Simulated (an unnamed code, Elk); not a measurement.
**Density of states of PbS**

```yaml
crystal:
  lattice:
    - [0.00000, 2.96500, 2.96500]
    - [2.96500, 0.00000, 2.96500]
    - [2.96500, 2.96500, 0.00000]
  atoms:
    - { symbol: Pb, position: [0.00000, 0.00000, 0.00000] }
    - { symbol: S, position: [0.50000, 0.50000, 0.50000] }
```

The cell is COD entry 9000001, as deposited and not checked against the literature; nothing was relaxed.

Spin–orbit coupling is left out, though it moves levels of the heavy atoms by tenths of an eV or more.

These are results of DFT, TB-mBJ exchange potential with LDA correlation, all-electron APW+lo, Dirac cores, scalar-relativistic bands (Elk 11.2.3 with local patches), not measurements.

Sampling and basis: a Γ-centred 8×8×8 k mesh, Fermi–Dirac smearing of 0.0272 eV, R·Kmax = 8 on the mean sphere radius, lmax = 10, no spin polarisation; local orbitals for empty d or f shells were added to the species files; the unnamed code's LAPW agrees with Elk's plain run of this crystal within 0.15 eV in the gap (where the two part, Elk's levels and gaps are left out).

Which of the resolved shells contributes most in the top eV of the valence band?

S p, with 46 % of all states there; Pb s follows with 19 %.

Tabulate the density of states.

States per eV and cell, averaged over 0.6 eV, from -12.5 to 6.9 eV, with energies (bin centres) from the valence-band top; empty bins are left out. The partial columns, the largest 4 alone, are parts inside the muffin-tin spheres by angular momentum, or the part between the spheres (interstitial), summed over atoms of an element.
| E (eV) | total | interstitial | S p | Pb p | Pb s |
| --- | --- | --- | --- | --- | --- |
| -12.4 | 1.99 | 0.46 | 0.00 | 0.03 | 0.04 |
| -11.8 | 0.22 | 0.05 | 0.00 | 0.00 | 0.00 |
| -8.9 | 0.00 | 0.00 | 0.00 | 0.00 | 0.00 |
| -8.3 | 0.70 | 0.19 | 0.07 | 0.00 | 0.42 |
| -7.7 | 1.76 | 0.45 | 0.14 | 0.01 | 1.07 |
| -7.1 | 0.78 | 0.18 | 0.06 | 0.00 | 0.47 |
| -6.6 | 0.17 | 0.03 | 0.01 | 0.00 | 0.09 |
| -6.0 | 0.04 | 0.01 | 0.00 | 0.00 | 0.02 |
| -4.8 | 0.23 | 0.11 | 0.08 | 0.03 | 0.00 |
| -4.3 | 0.81 | 0.36 | 0.31 | 0.11 | 0.01 |
| -3.7 | 1.50 | 0.62 | 0.65 | 0.18 | 0.02 |
| -3.1 | 2.11 | 0.82 | 1.01 | 0.21 | 0.02 |
| -2.5 | 2.31 | 0.83 | 1.22 | 0.16 | 0.04 |
| -1.9 | 1.13 | 0.37 | 0.57 | 0.07 | 0.09 |
| -1.4 | 1.44 | 0.42 | 0.69 | 0.07 | 0.22 |
| -0.8 | 0.80 | 0.22 | 0.36 | 0.04 | 0.15 |
| -0.2 | 0.05 | 0.01 | 0.02 | 0.00 | 0.01 |
| 0.9 | 0.00 | 0.00 | 0.00 | 0.00 | 0.00 |
| 1.5 | 0.23 | 0.11 | 0.02 | 0.08 | 0.00 |
| 2.1 | 0.95 | 0.42 | 0.07 | 0.34 | 0.01 |
| 2.7 | 1.44 | 0.60 | 0.11 | 0.59 | 0.01 |
| 3.3 | 1.58 | 0.62 | 0.16 | 0.65 | 0.01 |
| 3.8 | 1.71 | 0.69 | 0.24 | 0.62 | 0.02 |
| 4.4 | 2.27 | 0.96 | 0.40 | 0.68 | 0.01 |
| 5.0 | 1.75 | 0.68 | 0.41 | 0.53 | 0.01 |
| 5.6 | 0.48 | 0.17 | 0.14 | 0.15 | 0.00 |
| 6.2 | 0.43 | 0.20 | 0.05 | 0.12 | 0.00 |
| 6.7 | 0.74 | 0.42 | 0.04 | 0.14 | 0.00 |

Wall times with 2 atoms in the input: unnamed code, 18 s on one thread (processor not recorded). Each time covers all that its run computed. Some hosts were shared with other jobs. The unnamed code was a development build.
